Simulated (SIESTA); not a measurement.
**InAs under changes of volume**

One of the cells (28.529 Å³/atom); the others are scaled copies at fixed shape and fractional positions:

```
In As
1.0
     4.31140    0.00000    0.00000
    -2.15570    3.73378    0.00000
     0.00000    0.00000    7.08879
In As
2 2
Cartesian
  0.0000 2.4892 0.0042
  2.1557 1.2446 3.5486
  0.0000 2.4892 2.6577
  2.1557 1.2446 6.2021
```

Measurements of this composition are mostly on another form, of space group No. 216.

```yaml
Program: SIESTA 5.4.2
Functional: PBE
Potentials_or_basis: PseudoDojo 0.4 standard (PBE files)
Basis: TZDP (energy shift 0.01 Ry)
Grid_cutoff: 500 Ry
Energy_shift: 0.01 Ry
k_mesh: 7 × 7 × 4
Occupations: fermi-dirac, width 0.05 eV
Spin: no spin polarisation
```

```tsv
volume (Å³/atom)	energy over the lowest point (meV/atom)	pressure (GPa)	largest force (eV/Å)
26.817	43.34	5.9	0.003
27.387	25.21	4.4	0.002
27.958	12.19	3.0	0.007
28.529	?	?	?
29.099	0.63	0.7	0.002
29.670	0.00	-0.2	0.001
30.240	2.14	-1.0	0.003
```

**Question.** What does the run at 28.529 Å³/atom give?

**Answer.** Energy over the lowest point 4.81 meV/atom; pressure 1.7 GPa; largest force 0.010 eV/Å.

Worked out: A Birch-Murnaghan fit of order 3 (a polynomial in V^(-2/3)) to the other rows has its minimum at 29.49 Å³/atom with B0 = V·E''(V) = 42 GPa (rough, since the energies scatter) at fixed shape and positions, which overstates the stiffness. It gives 4.46 meV/atom at 28.529 Å³/atom, against the run's 4.81, and -dE/dV = 1.6 GPa, against 1.7.

Energies are extrapolated to zero smearing.

Caveats: semicore shells carry a single zeta, which can move pressures by several GPa and volumes by a few percent; the basis of atomic orbitals isn't converged, which shifts pressures, moduli and gaps.

Run times: 7 timed runs behind this (PBE single point; inputs of 4 atoms) needed 72 to 81 s of wall time each (median 77 s), on one thread of Arm Neoverse V2. Launch command of the longest: `siesta < InAs.fdf > InAs.out 2>&1`. The hosts were shared with other jobs, which can slow a run.
